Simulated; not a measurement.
# MoS2: relaxation of the atoms with PBE

Aim: the relaxation of the atoms of MoS2 with PBE.

All numbers are computed with an electronic-structure code; they aren't measurements. Logs are shortened: lines on timing, memory, paths and dates and some standing lists are left out, and cuts for length are marked.

**1. The cell of the first run**

The cell holds a slab with vacuum, 12 atoms: a = 3.184 Å, b = 3.198 Å, c = 34.479 Å, α = 90.00°, β = 90.00°, γ = 120.43°.

**2. Relaxation of the atoms, PBE (strained by -1 %)**

The input, input.yaml:

```yaml
crystal:
  lattice:
    - [3.1837189491, -0.0159185947, 0.0]
    - [-1.6056453819, 2.7651407858, 0.0]
    - [0.0, 0.0, 34.47923848]
  atoms:
    - { symbol: Mo, position: [0.3333333333, 0.6666666667, 0.09355563] }
    - { symbol: Mo, position: [0.3333333333, 0.6666666667, 0.72090303] }
    - { symbol: Mo, position: [0.6666666667, 0.3333333333, 0.27909697] }
    - { symbol: Mo, position: [0.6666666667, 0.3333333333, 0.90644437] }
    - { symbol: S, position: [0.6666666667, 0.3333333333, 0.0485463] }
    - { symbol: S, position: [0.6666666667, 0.3333333333, 0.67591175] }
    - { symbol: S, position: [0.3333333333, 0.6666666667, 0.23408966] }
    - { symbol: S, position: [0.3333333333, 0.6666666667, 0.86143131] }
    - { symbol: S, position: [0.6666666667, 0.3333333333, 0.13856869] }
    - { symbol: S, position: [0.6666666667, 0.3333333333, 0.76591034] }
    - { symbol: S, position: [0.3333333333, 0.6666666667, 0.32408825] }
    - { symbol: S, position: [0.3333333333, 0.6666666667, 0.9514537] }
hamiltonian:
  xc: pbe
  pseudopotentials: { kind: paw }
kpoints:
  mp_grid: { grid: [7, 7, 1] }
scf:
  occupations: { method: fermi_dirac, width: 0.05 }
output:
  forces: true
  stress: true
  eigenvalues: true
relax:
  f_tol: 0.01
  max_steps: 40
```

Potentials or basis: built-in PAW.

The run is started by

```bash
> dft run input.yaml --threads 4 --pin off --max-ram 11264MiB --backend cpu --events-out ev --progress --plain --runs-dir out
```

The log of the run:

```text
Warning: output.stress: scf.convergence.dr2_threshold = 1e-7 eV (the SCF's general default) is looser than the 1.2e-9 eV advised for a printed stress (1e-10 eV for each atom of the cell: 12). What an SCF threshold leaves in a stress goes as its square root, and in the free energy as the threshold itself, and one threshold admits the most on a small cell: of the crystals measured, under no hybrid functional and no lock of the moments, on runs that ended without the residual-converged pass, on stresses that held no estimate of that error, the worst erred by over 100 MPa in a component at 1e-7 eV an atom and by under 5 at 1e-10. Every solve of this run answers to scf.convergence.dr2_threshold, and the tensor of one is reported: a single SCF on the reported geometry and on this run's grids (its basis.xc_grid and basis.ecutrho_ratio typed), with scf.convergence.dr2_threshold at 1.2e-9 eV or tighter, prints it and tightens no other solve. Else set scf.convergence.dr2_threshold to 1.2e-9 eV or tighter. The threshold is an SCF's pass mark: one that does not reach it within its budget of iterations ends unconverged, or closes short of it on a stop that the run arms, and scf.convergence.dr2_threshold's page says what that costs each kind of run
Warning: RAYON_NUM_THREADS=4 ignored (pool sized by the plan → 4); use --threads N
Engine: dft, aarch64-unknown-linux-gnu
Pseudopotentials: kind: paw
Pseudopotential: Mo, paw, valence charge 14, recommended cutoff 420 eV (normal), Mo.paw
Pseudopotential: S, paw, valence charge 6, recommended cutoff 420 eV (normal), S.paw
Functional definition: PBE
  parameter kappa = 0.804
  parameter beta = 0.06672455060314922
  exchange = pbe_x(kappa = kappa, mu = beta*pi^2/3)
  correlation = pbe_c(beta = beta)
Crystal: 12 atoms, lattice volume = 302.654 Å³
Basis set: ecut = 420 eV, 5947 PW (Γ), exchange–correlation on 48×48×480 points (8 copies of the dense FFT grid, shifted against one another)
Bands: 64, of which v1, the nominal top of the filled ones, is band 52 counted from 1 (51 counted from 0)
Symmetry: 2 space group operations
Space group: P-1 (ITA 2), of the structure as read, at distance tolerance 6.7e-5 Å
k-points: 25 of 49
Non-local potential: Mo, projectors of the file, l = 0: 3, l = 1: 2, l = 2: 2, l = 3: 1
Non-local potential: S, projectors of the file, l = 0: 2, l = 1: 2, l = 2: 2
PAW form: soft (Blöchl's): semilocal exchange-correlation on the pseudo side does not see the compensation charge
PAW one-centre angular grid: Mo, 590 points (default); XC on 64 Gauss nodes
PAW one-centre angular grid: S, 110 points (default); XC on 64 Gauss nodes
Initial density: superposition of atomic densities (neutral atoms: chi_scale 0, normalization atom), corrected by the library's trained network
Initial wavefunctions: pseudopotential atomic-orbital guess
Functional: x = pbe(κ = 0.804, μ = 0.2195149727645171), c = pbe(β = 0.06672455060314922)
SCF iter   1: F=—  HF=-27051.184813 eV  |F-HF|=—  |Δ(HF+E_count)|=         —  Δρ=4.73e-3  dr2=7.47e-2  ethr=1.77e-3  ⟨swp⟩=7.7  Hψ=7317  notcnv=0
preconditioner: auto → Resta (q_TF=auto, 2.283 Å⁻¹)  ε∞=6.5  [insulator: Δε(μ)=1.242 eV  Ē_g=7.711 eV  σ=0.050 eV  W_gap=1.00  n_scr=32 (ndim 8)  ℏωp=18.1 eV  f_vac=0.272  D(μ)=0.00/eV (n_scr^D=0)  ε∞_Penn≈6.5  vacuum switching on, ρ_ref=4.3e-3 e/Å³]
SCF iter   2: F=—  HF=-27051.198944 eV  |F-HF|=—  |Δ(HF+E_count)|=   1.41e-2  Δρ=2.63e-3  dr2=6.94e-3  ethr=7.18e-5  ⟨swp⟩=2.0  Hψ=2530  notcnv=0  defer=33
SCF iter   3: F=—  HF=-27051.206278 eV  |F-HF|=—  |Δ(HF+E_count)|=   7.33e-3  Δρ=1.34e-3  dr2=2.03e-3  ethr=6.67e-6  ⟨swp⟩=2.4  Hψ=2646  notcnv=0  defer=33
SCF iter   4: F=—  HF=-27051.209091 eV  |F-HF|=—  |Δ(HF+E_count)|=   2.81e-3  Δρ=2.39e-4  dr2=4.01e-4  ethr=1.96e-6  ⟨swp⟩=2.0  Hψ=2341  notcnv=0  defer=33
SCF iter   5: F=—  HF=-27051.209051 eV  |F-HF|=—  |Δ(HF+E_count)|=   3.93e-5  Δρ=7.14e-5  dr2=2.68e-5  ethr=3.85e-7  ⟨swp⟩=2.2  Hψ=2162  notcnv=0  defer=38
SCF iter   6: F=—  HF=-27051.209066 eV  |F-HF|=—  |Δ(HF+E_count)|=   1.48e-5  Δρ=2.43e-5  dr2=4.37e-6  ethr=2.57e-8  ⟨swp⟩=2.2  Hψ=2429  notcnv=0  defer=45
SCF iter   7: F=-27051.209066 eV  HF=-27051.209066 eV  |F-HF|=3.24e-7  |Δ(HF+E_count)|=   8.60e-8  Δρ=9.66e-6  dr2=6.94e-7  ethr=2.40e-9  ⟨swp⟩=10.4  Hψ=7266  notcnv=0
SCF 1 converged in 7 iterations: F = -27051.209066 eV  dr2 = 6.94e-7
relax step   1: F+E_penalty+E_count = -27051.20906567 eV  Δ(F+E_penalty+E_count) = +0.000e0 eV  max|allowed force component| = 2.193e-1 eV/Å  Δτ_max = 0.0000 Å  (7 SCF iters, dr2 threshold 2.50e-6 eV, accepted)
[... 124 lines left out ...]
SCF iter  13: F=-27051.273448 eV  HF=-27051.273448 eV  |F-HF|=6.26e-10  |Δ(HF+E_count)|=  7.35e-10  Δρ=2.34e-7  dr2=7.47e-10  ethr=5.93e-12  ⟨swp⟩=2.0  Hψ=4188  notcnv=0
SCF 9 converged in 13 iterations: F = -27051.273448 eV  dr2 = 7.47e-10
relax step   9: F+E_penalty+E_count = -27051.27344838 eV  Δ(F+E_penalty+E_count) = -2.083e-4 eV  max|allowed force component| = 3.936e-4 eV/Å  Δτ_max = 0.1206 Å  (13 SCF iters, accepted)
SCF converged after 13 iterations
Free energy (F): -27051.273448 eV
Harris-Foulkes:  -27051.273448 eV  (|F-HF|=6.26e-10)
Internal energy: -27051.273448 eV  (E = F + TS)
E sigma→0 (E₀):  -27051.273448 eV
Entropy (-TS):   -0.000000 eV (-0.000 meV/atom)
Fermi energy:    6.470815 eV
--- Per-component energies (eV) ---
  E_band       = -1112.970005
  E_kinetic    = 2619.773214
  E_local      = -28387.793818  (includes V_loc(G=0)·N_el)
  E_nonlocal   = 796.261091
  E_hartree    = 13044.698913
  E_xc         = -1512.253203
  E_vxc        = -1617.525611  (∫ρ·V_xc dr)
  E_paw        = -17605.890829  (= ΣΔE_a)
  E_vpaw       = -613.082510  (= ΣTr[D̂ρ^β])
  E_aug_tail   = 0.000169  (compensation charges beyond the density's cutoff)
  E_ewald      = 3993.931015
  E_smearing   = -0.000000  (= −TS)
  E_closure    = 0.000000  (closes the sum)
  Σ components = -27051.273448   (vs F -27051.273448, Δ=0.00e0)
--- Forces (eV/Å), atoms counted from 1 ---
  atom   1  Mo    -0.00004415    -0.00000555     0.00017582
  atom   2  Mo    -0.00005330    -0.00000534     0.00003176
  atom   3  Mo     0.00005330     0.00000534    -0.00003176
  atom   4  Mo     0.00004415     0.00000555    -0.00017582
  atom   5  S      0.00003576     0.00000302     0.00039360
  atom   6  S      0.00003070     0.00000261     0.00002012
  atom   7  S     -0.00003159    -0.00000283     0.00015733
  atom   8  S     -0.00003195    -0.00000293     0.00003284
  atom   9  S      0.00003195     0.00000293    -0.00003284
  atom  10  S      0.00003159     0.00000283    -0.00015733
  atom  11  S     -0.00003070    -0.00000261    -0.00002012
  atom  12  S     -0.00003576    -0.00000302    -0.00039360
  max |Σ_I F_I| component: 5.42e-20 eV/Å
--- Stress (GPa, compression-positive) ---
        0.080045       0.576474      -0.000020
        0.576474       0.091088       0.000000
       -0.000020       0.000000       0.002169
  P = ⅓ Tr σ = 0.0578 GPa (0.578 kbar)
--- Band table (eV; the first three rows and the last of 25) ---
  k-point 0: bands = ["-55.3586", "-55.3586", "-55.3584", "-55.3584", "-29.4934", "-29.4934", "-29.4932", "-29.4932", "-29.2964", "-29.2964", "-29.2962", "-29.2962", "-29.2804", "-29.2804", "-29.2803", "-29.2803", "-8.5746", "-8.5688", "-8.5628", "-8.5573", "-7.2779", "-7.2673", "-7.2562", "-7.2464", "-0.1546", "-0.1092", "-0.0576", "-0.0116", "2.8550", "2.8552", "2.8554", "2.8555", "2.9611", "2.9613", "2.9615", "2.9616", "3.5034", "3.6465", "3.8213", "3.9697", "3.9807", "3.9815", "3.9829", "3.9992", "4.0437", "4.0445", "4.0456", "4.0491", "5.3630", "5.4764", "5.5964", "5.6915", "8.2427", "8.2434", "8.2440", "8.2444", "8.2976", "8.2983", "8.2989", "8.2992", "8.4689", "8.4722", "8.4755", "8.4783"]
  k-point 1: bands = ["-55.3516", "-55.3516", "-55.3514", "-55.3514", "-29.4794", "-29.4794", "-29.4793", "-29.4793", "-29.3601", "-29.3601", "-29.3600", "-29.3600", "-29.3041", "-29.3041", "-29.3039", "-29.3039", "-8.2819", "-8.2763", "-8.2703", "-8.2650", "-7.1560", "-7.1465", "-7.1365", "-7.1277", "0.1646", "0.2087", "0.2589", "0.3038", "2.3151", "2.3163", "2.3176", "2.3189", "2.7056", "2.7651", "2.8276", "2.8781", "3.2119", "3.2124", "3.2129", "3.2132", "3.5865", "3.5874", "3.5883", "3.5890", "4.3398", "4.4035", "4.4894", "4.5780", "5.2341", "5.3005", "5.3659", "5.4146", "7.8288", "7.8754", "7.9345", "7.9995", "8.0371", "8.0805", "8.1014", "8.1142", "8.2134", "8.2172", "8.2214", "8.2252"]
  k-point 2: bands = ["-55.3358", "-55.3358", "-55.3357", "-55.3357", "-29.5166", "-29.5166", "-29.5165", "-29.5165", "-29.4479", "-29.4479", "-29.4477", "-29.4477", "-29.3410", "-29.3410", "-29.3409", "-29.3409", "-7.5448", "-7.5400", "-7.5349", "-7.5303", "-6.8522", "-6.8455", "-6.8385", "-6.8324", "0.4493", "0.4715", "0.4961", "0.5177", "1.6111", "1.6187", "1.6289", "1.6639", "1.6676", "1.7005", "1.7147", "1.7247", "2.8673", "2.8685", "2.8697", "2.8707", "3.9143", "3.9158", "3.9173", "3.9187", "3.9823", "4.0304", "4.0874", "4.1386", "4.6252", "4.6377", "4.6500", "4.6591", "7.6024", "7.6765", "7.7636", "7.7784", "7.7846", "7.7891", "7.7941", "7.8627", "8.5205", "8.5927", "8.6720", "8.7382"]
  k-point 24: bands = ["-55.3255", "-55.3255", "-55.3254", "-55.3254", "-29.5811", "-29.5811", "-29.5810", "-29.5810", "-29.4276", "-29.4276", "-29.4274", "-29.4274", "-29.3997", "-29.3997", "-29.3996", "-29.3996", "-7.0035", "-6.9998", "-6.9959", "-6.9925", "-6.6181", "-6.6136", "-6.6091", "-6.6051", "0.3076", "0.3184", "0.3302", "0.3405", "1.0462", "1.0508", "1.0556", "1.0596", "1.7361", "1.7561", "1.7789", "1.8000", "2.2314", "2.2549", "2.2790", "2.2986", "3.3769", "3.3808", "3.3850", "3.3887", "4.0325", "4.0467", "4.0632", "4.0772", "4.8071", "4.8094", "4.8116", "4.8133", "7.5548", "7.6124", "7.6799", "7.7382", "8.0512", "8.0561", "8.0649", "8.0769", "8.5888", "8.6445", "8.7036", "8.7514"]
--- Relaxed structure (9 steps of the walk, 9 accepted, 0 SCFs on fresh bases) ---
  F+E_penalty+E_count = -27051.27344838 eV   max|allowed force component| = 3.936e-4 eV/Å
  atoms:
    - { symbol: Mo, position: [0.3323745155635811, 0.6666253205411999, 0.10661639547150313] }
    - { symbol: Mo, position: [0.33285548969035966, 0.6666538646781982, 0.6789634189838076] }
    - { symbol: Mo, position: [0.6671445103096405, 0.33334613532180185, 0.3210365810161924] }
    - { symbol: Mo, position: [0.667625484436419, 0.3333746794588002, 0.893383604528497] }
    - { symbol: S, position: [0.6647367295428668, 0.3332679617527159, 0.06128438810264819] }
    - { symbol: S, position: [0.6652182683835899, 0.33329647834833764, 0.6336333033616245] }
    - { symbol: S, position: [0.33478199733653285, 0.6667034625909083, 0.2757040089815349] }
    - { symbol: S, position: [0.33526316600880623, 0.6667320448189858, 0.8480516071050925] }
    - { symbol: S, position: [0.6647368339911939, 0.3332679551810141, 0.15194839289490752] }
    - { symbol: S, position: [0.6652180026634673, 0.33329653740909193, 0.7242959910184653] }
    - { symbol: S, position: [0.3347817316164103, 0.6667035216516625, 0.36636669663837573] }
    - { symbol: S, position: [0.3352632704571334, 0.6667320382472843, 0.9387156118973519] }
```

Run time: 96 s. Hardware: 4 threads of Arm Neoverse V1, shared host; peak memory 1 GiB.

Results:

* Free energy: -27051.2734 eV
* Energy gained by relaxing: 5.4 meV/atom
* Ionic steps: 9
* Band gap on the k mesh: 1.70 eV, indirect (least direct gap 2.10 eV)

Stress tensor (GPa, compression positive):
```
0.08 0.58 0.00
0.58 0.09 0.00
0.00 0.00 0.00
```

The path:
```tsv
step	energy change (eV)	largest force (eV/Å)
1	0.0000	0.2217
2	-0.0241	0.0795
3	-0.0391	0.1037
4	-0.0503	0.0169
5	-0.0569	0.0113
6	-0.0609	0.0034
7	-0.0631	0.0030
8	-0.0642	0.0013
9	-0.0644	0.0004
```

Final structure:
```
Mo S
1.0
     3.18372   -0.01592    0.00000
    -1.60565    2.76514    0.00000
     0.00000    0.00000   34.47924
Mo S
4 8
Direct
  0.33237 0.66663 0.10662
  0.33286 0.66665 0.67896
  0.66714 0.33335 0.32104
  0.66763 0.33337 0.89338
  0.66474 0.33327 0.06128
  0.66522 0.33330 0.63363
  0.33478 0.66670 0.27570
  0.33526 0.66673 0.84805
  0.66474 0.33327 0.15195
  0.66522 0.33330 0.72430
  0.33478 0.66670 0.36637
  0.33526 0.66673 0.93872
```

Caveat: odd divisions of the mesh miss points on the zone boundary, where band edges often lie, so the gap on the mesh can be too wide; without dispersion, layers of such crystals drift apart on relaxing, which shifts levels and gaps; volumes and pressures include the vacuum; the thresholds are loose for stress.
